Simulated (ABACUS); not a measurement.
TlBr under changes of volume

One of the cells (31.522 Å³/atom); the others are scaled copies at fixed shape and fractional positions:

```xyz
2
Lattice="3.9800 0.0000 0.0000 0.0000 3.9800 0.0000 0.0000 0.0000 3.9800" Properties=species:S:1:pos:R:3 pbc="T T T"
Tl    0.0000    0.0000    0.0000
Br    1.9900    1.9900    1.9900
```

```yaml
Program: ABACUS 3.10.1
Functional: PBEsol
Potentials_or_basis: PseudoDojo NC SR 0.4.1 PBEsol standard
Cutoff: 830 eV
Density_cutoff: 3320 eV
Basis: plane waves
k_mesh: 7 × 7 × 7
Occupations: fermi-dirac, width 0.05 eV
Spin: no spin polarisation
```

```tsv
volume (Å³/atom)	energy over the lowest point (meV/atom)	pressure (GPa)	gap on the mesh (eV)
29.631	0.06	0.3	2.11
30.262	0.00	-0.3	2.14
30.892	2.05	-0.8	2.17
31.522	?	?	?
32.153	11.47	-1.6	2.22
32.783	18.41	-1.9	2.25
33.414	26.58	-2.2	2.27
```

**Question.** What does the run at 31.522 Å³/atom give?

**Answer.** Energy over the lowest point 5.95 meV/atom; pressure -1.2 GPa; gap on the mesh 2.19 eV.

Worked out: A Birch-Murnaghan fit of order 3 (a polynomial in V^(-2/3)) to the other rows has its minimum at 29.96 Å³/atom with B0 = V·E''(V) = 27 GPa and B' = 5.3. It gives 5.95 meV/atom at 31.522 Å³/atom, against the run's 5.95, and -dE/dV = -1.2 GPa, against -1.2. A straight line through the other rows of the gap, of slope 1.34 eV per unit of ln V (its deformation potential), gives 2.19 eV, against the run's 2.19.

Energies are extrapolated to zero smearing.

Caveats: spin-orbit coupling is left out, which as a rule narrows the gap of such compounds by several tenths of an eV; an odd mesh through Γ misses points on the zone boundary, where band edges often lie.

Time and hardware: 7 timed runs behind this (PBEsol equation of state; inputs of 2 atoms) took 2.9 to 3.6 s of wall time each (median 3.4 s), on 4 MPI ranks of Intel Xeon 6975P-C (Granite Rapids). Launch command: `OMP_NUM_THREADS=1 mpirun -np 4 abacus > log`. The hosts were shared, so the times are rough.
